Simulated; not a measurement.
The geometry is COD entry 1528370, unchecked; take it as a test cell. The listed cell was then made from it by scaling, straining or moving an atom.

Sr$_{2}$NCl: DFT, PBEsol, PAW with the program's default frozen-core files, scalar-relativistic. What sets it apart from a plain run of this crystal: volume scaled by 0.96.

Command: `dft run input.yaml --threads 1 --pin off --max-ram 4096MiB --backend cpu --events-out ev --progress --plain --runs-dir out` The run took 9.1 s on 1 thread of Arm Neoverse V2, on a shared host, peak memory 0.44 GiB.

```yaml
crystal:
  lattice:
    - [1.9180210907, 1.107369993, 6.8717546754]
    - [-1.9180210907, 1.107369993, 6.8717546754]
    - [0.0, -2.2147399861, 6.8717546754]
  atoms:
    - { symbol: Sr, position: [0.2308, 0.2308, 0.2308] }
    - { symbol: Sr, position: [0.7692, 0.7692, 0.7692] }
    - { symbol: "N", position: [0.5, 0.5, 0.5] }
    - { symbol: Cl, position: [0.0, 0.0, 0.0] }
kpoints:
  mp_grid: { grid: [9, 9, 9] }
scf:
  occupations: { method: fermi_dirac, width: 0.02 }
hamiltonian:
  xc: pbesol
  pseudopotentials: { kind: paw }
output:
  forces: true
  stress: true
  eigenvalues: true
  efg: { contact_densities: true }
```

Output:

```
basis.fft_grid_basis auto: the FFT boxes are laid along the combinations [[1, 0, -1], [0, 1, -1], [0, 0, 1]] of the cell's own vectors, 3.836, 3.836 and 7.220 Å long. The dense box has 27×27×50 points. Along the cell's own vectors, as sized, it would have 50×50×50, 3.43 times as many. Of the 12 symmetry operations that the crystal satisfies within crystal.symmetry.tolerance (time reversal apart; of a slab, those that keep its plane) the dense box along the cell's own vectors carries 12, and the one as laid loses 8 of those. basis.fft_grid_basis: typed keeps the cell's own vectors: state it where this run's energies or levels are differenced outside the engine with another run's, or held beside a run that keeps those vectors.
Sr: output.efg is read without spin–orbit coupling, which moves field gradients at and beside such atoms by some per cent and up to a factor of two; PAW files take it under magnetization.noncollinear and magnetization.spin_orbit
Engine: dft
Pseudopotentials: kind: paw
Pseudopotential: Sr, paw, valence charge 10, recommended cutoff 420 eV (normal)
Pseudopotential: N, paw, valence charge 5, recommended cutoff 420 eV (normal)
Pseudopotential: Cl, paw, valence charge 7, recommended cutoff 420 eV (normal)
Functional definition: PBEsol
  exchange = pbesol_x
  correlation = pbesol_c
Crystal: 4 atoms, lattice volume = 87.572 Å³
Basis set: ecut = 420 eV, 1703 PW (Γ), FFT grids on a1−a3, a2−a3, a3, exchange–correlation on 54×54×100 points (8 copies of the dense FFT grid, shifted against one another)
Bands: 20, of which v1, the nominal top of the filled ones, is band 16 counted from 1 (15 counted from 0)
Symmetry: 12 space group operations
Space group: R-3m (ITA 166), of the structure as read, at distance tolerance 4.4e-5 Å
k-points: 85 of 729
Non-local potential: Sr, projectors of the file, l = 0: 3, l = 1: 2, l = 2: 2
Non-local potential: N, projectors of the file, l = 0: 2, l = 1: 2, l = 2: 1
Non-local potential: Cl, projectors of the file, l = 0: 2, l = 1: 2, l = 2: 2
PAW form: soft (Blöchl's): semilocal exchange-correlation on the pseudo side does not see the compensation charge
PAW frozen core: Sr, regenerated for the run's functional, and the local potential with it (the file was generated under x = pbe(κ = 0.804, μ = 0.2195149727645171), c = pbe(β = 0.06672455060314922))
PAW frozen core: N, regenerated for the run's functional, and the local potential with it (the file was generated under x = pbe(κ = 0.804, μ = 0.2195149727645171), c = pbe(β = 0.06672455060314922))
PAW frozen core: Cl, regenerated for the run's functional, and the local potential with it (the file was generated under x = pbe(κ = 0.804, μ = 0.2195149727645171), c = pbe(β = 0.06672455060314922))
PAW one-centre angular grid: Sr, 110 points (default); XC on 64 Gauss nodes
PAW one-centre angular grid: N, 110 points (default); XC on 64 Gauss nodes
PAW one-centre angular grid: Cl, 110 points (default); XC on 64 Gauss nodes
Initial density: superposition of atomic densities (neutral atoms: chi_scale 0, normalization atom), corrected by the library's trained network
Initial wavefunctions: pseudopotential atomic-orbital guess
Functional: x = pbesol(κ = 0.804, μ = 0.12345679012345678), c = pbesol(β = 0.046)
SCF iter   1: F=—  HF=-8429.718678 eV  |F-HF|=—  |Δ(HF+E_count)|=         —  Δρ=8.66e-3  dr2=8.83e-2  ethr=1.77e-3  ⟨swp⟩=10.1  Hψ=11455  notcnv=0
preconditioner: auto → Resta (q_TF=auto, 2.307 Å⁻¹)  ε∞=3.3  [insulator: Δε(μ)=1.636 eV  Ē_g=13.768 eV  σ=0.020 eV  W_gap=1.00  n_scr=22 (ndim 8)  ℏωp=21.0 eV  f_vac=0.001  D(μ)=0.00/eV (n_scr^D=0)  ε∞_Penn≈3.3]
SCF iter   2: F=—  HF=-8429.704483 eV  |F-HF|=—  |Δ(HF+E_count)|=   1.42e-2  Δρ=4.48e-3  dr2=2.06e-2  ethr=2.76e-4  ⟨swp⟩=2.8  Hψ=3441  notcnv=0
SCF iter   3: F=—  HF=-8429.700833 eV  |F-HF|=—  |Δ(HF+E_count)|=   3.65e-3  Δρ=1.11e-3  dr2=1.38e-3  ethr=6.44e-5  ⟨swp⟩=2.7  Hψ=2702  notcnv=0
SCF iter   4: F=—  HF=-8429.700684 eV  |F-HF|=—  |Δ(HF+E_count)|=   1.48e-4  Δρ=3.14e-4  dr2=7.45e-5  ethr=4.31e-6  ⟨swp⟩=2.6  Hψ=2820  notcnv=0
SCF iter   5: F=—  HF=-8429.700723 eV  |F-HF|=—  |Δ(HF+E_count)|=   3.93e-5  Δρ=6.89e-5  dr2=5.98e-6  ethr=2.33e-7  ⟨swp⟩=2.7  Hψ=2891  notcnv=0
SCF iter   6: F=—  HF=-8429.700726 eV  |F-HF|=—  |Δ(HF+E_count)|=   2.55e-6  Δρ=1.94e-5  dr2=2.73e-7  ethr=1.87e-8  ⟨swp⟩=2.0  Hψ=2217  notcnv=0
SCF iter   7: F=-8429.700726 eV  HF=-8429.700726 eV  |F-HF|=7.55e-9  |Δ(HF+E_count)|=   3.48e-7  Δρ=2.78e-6  dr2=6.89e-9  ethr=3.13e-10  ⟨swp⟩=7.0  Hψ=8997  notcnv=0
SCF 1 converged in 7 iterations: F = -8429.700726 eV  dr2 = 6.89e-9
  greatest PAW one-centre occupation: 0.987 electrons in one spin orbital (limit 2), on the Sr atom at site 1 (counted from 0), in its partial waves of l = 0
SCF converged after 7 iterations
Free energy (F): -8429.700726 eV
Harris-Foulkes:  -8429.700726 eV  (|F-HF|=7.55e-9)
Internal energy: -8429.700726 eV  (E = F + TS)
E sigma→0 (E₀):  -8429.700726 eV
Fermi energy:    8.840879 eV
--- Per-component energies (eV) ---
  E_band       = -152.252339
  E_kinetic    = 784.176965
  E_local      = -1640.338168  (includes V_loc(G=0)·N_el)
  E_nonlocal   = 481.458475
  E_hartree    = 422.578151
  E_xc         = -511.457040
  E_vxc        = -523.973655  (∫ρ·V_xc dr)
  E_paw        = -6052.534652  (= ΣΔE_a)
  E_vpaw       = -98.733264  (= ΣTr[D̂ρ^β])
  E_aug_tail   = 0.000178  (compensation charges beyond the density's cutoff)
  E_ewald      = -1913.959861
  E_core_change = 0.375226  (= ΣΔE_core)
  E_smearing   = -0.000000  (= −TS)
  E_closure    = -0.000000  (closes the sum)
  Σ components = -8429.700726   (vs F -8429.700726, Δ=0.00e0)
--- Forces (eV/Å), atoms counted from 1 ---
  atom   1  Sr    -0.00000000    -0.00000000     0.04874385
  atom   2  Sr     0.00000000     0.00000000    -0.04874385
  atom   3  N     -0.00000000     0.00000000    -0.00000000
  atom   4  Cl    -0.00000000    -0.00000000    -0.00000000
  max |Σ_I F_I| component: 1.39e-17 eV/Å
--- Stress (GPa, compression-positive) ---
        0.905746       0.000000      -0.000000
        0.000000       0.905746      -0.000000
       -0.000000      -0.000000       1.693614
  P = ⅓ Tr σ = 1.1684 GPa (11.684 kbar)
--- PAW observables at the nuclei: V_zz in 10²¹ V/m², potentials from the cell's mean, atoms counted from 1 ---
  atom   1  Sr V_zz =    +3.177198   η = 0.0000   by run symmetry: allowed
            electrostatic potential = -5510.104376 V   contact ρ = 400388.105016 e/Å³
  atom   2  Sr V_zz =    +3.177198   η = 0.0000   by run symmetry: allowed
            electrostatic potential = -5510.104376 V   contact ρ = 400388.105016 e/Å³
  atom   3  N  V_zz =    +0.976926   η = 0.0000   by run symmetry: allowed
            electrostatic potential = -516.852639 V   contact ρ = 1406.127922 e/Å³
  atom   4  Cl V_zz =    +1.458163   η = 0.0000   by run symmetry: allowed
            electrostatic potential = -1776.687199 V   contact ρ = 24016.304021 e/Å³
--- Band table (eV; the first three rows and the last of 85) ---
  k-point 0: bands = ["-25.6880", "-25.5758", "-9.1397", "-7.6088", "-7.5745", "-7.5745", "-7.5596", "-7.4685", "-7.4685", "-2.3766", "2.8734", "4.0836", "4.0836", "7.0007", "7.7240", "7.7240", "10.1145", "11.4524", "12.2525", "12.2525"]
  k-point 1: bands = ["-25.6794", "-25.5733", "-9.0764", "-7.8623", "-7.6943", "-7.6004", "-7.5142", "-7.4723", "-7.2939", "-2.3560", "2.9282", "3.8841", "4.0469", "7.0615", "7.5046", "7.7418", "10.6095", "11.6131", "11.9366", "12.5367"]
  k-point 2: bands = ["-25.6566", "-25.5680", "-8.9105", "-8.1529", "-7.8930", "-7.6591", "-7.5206", "-7.4880", "-7.1885", "-2.3021", "3.0297", "3.3983", "3.9544", "7.2038", "7.3488", "7.7876", "11.0965", "11.4455", "12.4076", "12.8213"]
  k-point 84: bands = ["-25.6764", "-25.5765", "-8.8910", "-8.3509", "-7.6199", "-7.6023", "-7.5269", "-7.4703", "-7.0228", "-2.3964", "2.9983", "3.8755", "4.0603", "6.6719", "7.5995", "7.6647", "11.0384", "11.9627", "12.2458", "12.7029"]
```
